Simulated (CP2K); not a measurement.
AgO under changes of volume

One of the cells (13.963 Å³/atom); the others are scaled copies at fixed shape and fractional positions:

```
Ag O
1.0
     3.40543    0.00000    0.00000
     1.70271    2.94919    0.00000
     1.70271    0.98306    2.78052
Ag O
1 1
Direct
  0.00000 0.00000 0.00000
  0.75000 0.75000 0.75000
```

* Program: CP2K 2026.2
* Functional: PBE
* Potentials or basis: POTENTIAL_UZH Ag GTH-PBE-q11, O GTH-PBE-q6; TZVP-MOLOPT-PBE-GTH basis
* Density cutoff: 8163 eV
* k mesh: 10 × 10 × 10
* Occupations: fermi-dirac, width 0.05 eV
* Spin: no spin polarisation

```csv
volume (Å³/atom),energy over the lowest point (meV/atom),pressure (GPa)
13.125,?,?
13.404,152.36,26.8
13.683,109.43,22.6
13.963,73.39,18.9
14.242,43.54,15.5
14.521,19.27,12.5
14.800,0.00,9.8
```

**Question.** What does the run at 13.125 Å³/atom give?

**Answer.** Energy over the lowest point 202.96 meV/atom; pressure 31.4 GPa.

Worked out: A Birch-Murnaghan fit of order 3 (a polynomial in V^(-2/3)) to the other rows has no minimum within the range. It gives 202.93 meV/atom at 13.125 Å³/atom, against the run's 202.96, and -dE/dV = 31.4 GPa, against 31.4.

Energies are extrapolated to zero smearing.

Caveats: the basis of atomic orbitals isn't converged, which shifts pressures, moduli and gaps; an odd number of electrons without spin polarisation forces a metal; a magnetic or distorted state may lie lower.

Time and hardware: 7 timed runs behind this (PBE single point; inputs of 2 atoms) took 60 to 87 s of wall time each (median 67 s), on one thread of Arm Neoverse V2. Launch command: `OMP_NUM_THREADS=1 cp2k.psmp -i ago_eos.inp -o ago_eos.out`. The hosts were shared with other jobs.
